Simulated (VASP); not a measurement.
## EuCd2As2 under changes of volume

One of the cells (25.694 Å³/atom); the others are scaled copies at fixed shape and fractional positions:

```
Eu Cd As
1.0
     4.49998    0.00000    0.00000
    -2.24999    3.89709    0.00000
     0.00000    0.00000    7.32576
Eu Cd As
1 2 2
Cartesian
  0.0000 0.0000 0.0000
  0.0000 2.5981 4.6501
  2.2500 1.2990 2.6757
  0.0000 2.5981 1.7894
  2.2500 1.2990 5.5364
```

The cell is a database's computed one.

| Quantity | Value |
| --- | --- |
| Program | VASP 6.6.1 |
| Functional | PBEsol |
| Potentials or basis | VASP PAW PBE potentials, release 64 (Eu, Cd, As) |
| Cutoff | 520 eV |
| k mesh | 7 × 7 × 4 |
| Occupations | fermi-dirac, width 0.05 eV |
| Spin | collinear spin, ferromagnetic start |
| Starting moments | [7.0, 0.0, 0.0, 0.0, 0.0] μB |

| volume (Å³/atom) | energy over the lowest point (meV/atom) | pressure (GPa) | largest force (eV/Å) |
| --- | --- | --- | --- |
| 23.679 | 2.36 | 1.4 | 0.323 |
| 24.183 | 0.00 | 0.1 | 0.244 |
| 24.687 | 1.63 | -1.2 | 0.171 |
| 25.694 | ? | ? | ? |
| 26.198 | 26.26 | -4.0 | 0.023 |
| 26.702 | 39.89 | -4.7 | 0.059 |

Problem. What does the run at 25.694 Å³/atom give?

Solution. Energy over the lowest point 15.12 meV/atom; pressure -3.1 GPa; largest force 0.044 eV/Å.

Worked out: A Birch-Murnaghan fit of order 3 (a polynomial in V^(-2/3)) to the other rows has its minimum at 24.22 Å³/atom with B0 = V·E''(V) = 60 GPa and B' = 4.7 at fixed shape and positions, which overstates the stiffness. It gives 15.12 meV/atom at 25.694 Å³/atom, against the run's 15.12, and -dE/dV = -3.1 GPa, against -3.1.

Energies are extrapolated to zero smearing.

Caveats: the PAW data sets were made with another functional, which shifts forces and pressure a little; a cell with one magnetic atom can't hold antiferromagnetic order, which such compounds often take; without U or exact exchange the f levels are misplaced, which can shift volumes.

Cost: 6 timed runs behind this (PBEsol equation of state; inputs of 5 atoms) took 3 to 4.9 min of wall time each (median 3.6 min), on 2 MPI ranks of Intel Xeon Platinum 8488C (Sapphire Rapids). Launch command: `mpirun -np 2 vasp_std > vasp.out`. The hosts were shared with other jobs, which can slow a run.
